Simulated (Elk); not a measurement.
AgI:

```
I Ag
1.0
     0.00000    3.08450    3.08450
     3.08450    0.00000    3.08450
     3.08450    3.08450    0.00000
I Ag
1 1
Cartesian
  3.0845 3.0845 3.0845
  0.0000 0.0000 0.0000
```

Measurements of this composition are mostly on another form, of space group No. 229.

Base run:

```yaml
Program: Elk 11.2.3 (patched build)
Functional: PBEsol
Potentials_or_basis: APW+lo
rgkmax: 8
k_mesh: 8 × 8 × 8
Occupations: fermi-dirac, width 0.05 eV
Spin: no spin polarisation
```

Its results: band gap on the k mesh 0.61 eV, indirect (least direct gap 2.11 eV).

Question: The run is repeated on the same cell with these changes: functional from PBEsol to TB-mBJ. What comes out?

Answer: Band gap on the k mesh 2.30 eV, indirect (least direct gap 3.87 eV).

Caveats: spin-orbit coupling is left out, which moves the levels of the heavy elements; some core charge leaks from the spheres; this is a model potential without an energy functional, so only levels have meaning (some runs).

Wall times with 2 atoms in the input: PBEsol band structure, 12 s; TB-mBJ band structure, 1.9 min. They ran on 4 threads of Arm Neoverse V1. Launch command: `OMP_NUM_THREADS=4 elk`. The times give a sense of scale, and aren't a controlled comparison. The hosts were shared with other jobs.
